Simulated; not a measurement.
# SnSb: the cost of one run

Computed with an electronic-structure code (DFT PBEsol, scalar-relativistic, plane waves, PAW, unless a step's input says otherwise).

1 further run of the same task is left out (set aside as unsound or not needed).

## 1. The structure to begin with

The structure is cubic, space group Fm-3m (No. 225). The conventional cell has a = 6.087 Å, b = 6.087 Å, c = 6.087 Å, α = 90.00°, β = 90.00°, γ = 90.00°. Sn (site symmetry m-3m) has 6 Sb at 3.04 Å as nearest neighbours. Sb (site symmetry m-3m) has 6 Sn at 3.04 Å as nearest neighbours.

Structure file:

```
Sn Sb
1.0
     0.00000    3.04360    3.04360
     3.04360    0.00000    3.04360
     3.04360    3.04360    0.00000
Sn Sb
1 1
Cartesian
  0.0000 0.0000 0.0000
  3.0436 3.0436 3.0436
```

This cell was relaxed beforehand with the same method: volume 28.19 Å³/atom, gap on the mesh none (metal).

## 2. Bulk reference on the slab's mesh

File input.yaml:

```yaml
crystal:
  lattice:
    - [4.3042988147, 0.0, 0.0]
    - [0.0, 6.0871977602, 0.0]
    - [2.1521494073, 3.0435988801, 2.1521494073]
  atoms:
    - { symbol: Sn, position: [0.0, 0.0, 0.0] }
    - { symbol: Sb, position: [0.0, 0.5, 0.0] }
basis:
  ecutwfc: 420
kpoints:
  mp_grid: { grid: [8, 6, 16] }
hamiltonian:
  xc: pbesol
scf:
  occupations: { method: gaussian, width: 0.1 }
output:
  forces: true
  stress: true
  eigenvalues: true
```

What time and memory should one allow on 1 thread of an Arm CPU, shared host?

About 11 s, with a peak of 0.48 GiB.
